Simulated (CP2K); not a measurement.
The system is AlGaN2.

```
CELL_PARAMETERS angstrom
3.14528 0.00000 0.00000
-1.57264 2.72389 0.00000
0.00000 0.00000 5.09689
ATOMIC_POSITIONS crystal
Ga 0.66667 0.33333 0.49717
Al 0.00000 0.00000 0.99926
N 0.00000 0.00000 0.62816
N 0.66667 0.33333 0.11180
```

The cell comes from a database or a generator and needn't be the stable form of this composition.

Base run:

| Quantity | Value |
| --- | --- |
| Program | CP2K 2026.2 |
| Functional | r2SCAN |
| Potentials or basis | POTENTIAL_UZH Ga GTH-SCAN-q13, Al GTH-SCAN-q3, N GTH-SCAN-q5; TZVP-MOLOPT-SCAN-GTH basis |
| Density cutoff | 9184 eV |
| k mesh | 10 × 10 × 5 |
| Occupations | fermi-dirac, width 0.1 eV |
| Spin | no spin polarisation |

Its results: band gap on the k mesh 3.30 eV, direct.

**Question.** The run is repeated on the same cell with these changes: functional from r2SCAN to TASK; occupations from fermi-dirac, width 0.1 eV to fermi-dirac, width 0.05 eV. What comes out?

**Answer.** Band gap on the k mesh 3.70 eV, direct.

Caveats: the basis of atomic orbitals isn't converged, which shifts pressures, moduli and gaps.

Wall time of the runs with 4 atoms in the input: r2SCAN band structure, 1.8 min; TASK band structure, 2 min. They ran on 3 MPI ranks of Arm Neoverse V2. Launch command: `OMP_NUM_THREADS=1 mpirun -n 3 cp2k.psmp -i algan2_bands.inp -o algan2_bands.out`. This isn't a like-for-like benchmark. The hosts were shared with other jobs.
